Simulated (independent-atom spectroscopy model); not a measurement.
Calculated thin-foil intensities (RBEB ionisation, xraylib yields and rates) for an ideal detector. Only a fixed set of main lines is modelled (Kα, Kβ; from Sc Lℓ, Lη, Lα, Lβ1-4,6,15, Lγ1-3; from Gd Mα and Mβ, which are rough), and Siegbahn partners within 80 eV are merged at their weighted mean. Lines under 0.5 % are left out. Conditions: 200 keV beam, spectrum up to 20 keV.

Problem. Every element of the compound shows at least one peak. Which elements are present, and in what ratio?

```
energy (keV)  relative intensity
       0.525                48.2
       0.556                 8.2
       0.568                 2.4
       0.637                61.0
       0.648                18.9
       0.720                 3.7
       3.188                 3.8
       3.437                 1.2
       3.604               100.0
       3.844                43.7
       3.915                16.8
       3.980                0.78
       4.101                12.6
       4.121                 3.4
       4.349                 5.6
       4.529                 1.1
       4.600                 3.4
       4.649                87.6
       5.042                38.9
       5.062                 6.0
       5.143                 9.1
       5.212                0.78
       5.384                14.3
       5.792                 6.5
       5.895                96.6
       6.069                 3.5
       6.490                12.9
```

In this model the signal per atom, relative to the largest, is 0.482 for the peak at 0.525, 0.966 for the peak at 5.895, 1.00 for the peak at 3.604, 0.876 for the peak at 4.649.

Solution. LaMnSbO. Assignments: 0.525 O Kα1,2, 0.556 Mn Lℓ, 0.568 Mn Lη, 0.637 Mn Lα1,2, 0.648 Mn Lβ1, 0.720 Mn Lβ3,4, 3.188 Sb Lℓ, 3.437 Sb Lη, 3.604 Sb Lα1,2, 3.844 Sb Lβ1, 3.915 Sb Lβ3,4, 3.980 Sb Lβ6, 4.101 Sb Lβ2,15, 4.121 La Lℓ, 4.349 Sb Lγ1, 4.529 La Lη, 4.600 Sb Lγ2,3, 4.649 La Lα1,2, 5.042 La Lβ1, 5.062 La Lβ4, 5.143 La Lβ3, 5.212 La Lβ6, 5.384 La Lβ2,15, 5.792 La Lγ1, 5.895 Mn Kα1,2, 6.069 La Lγ2,3, 6.490 Mn Kβ1,3. Intensity over signal per atom gives O 48.2/0.482 ≈ 100, Mn 96.6/0.966 ≈ 100, Sb 100.0/1.00 ≈ 100, La 87.6/0.876 ≈ 100, in the ratio 1 : 1 : 1 : 1.
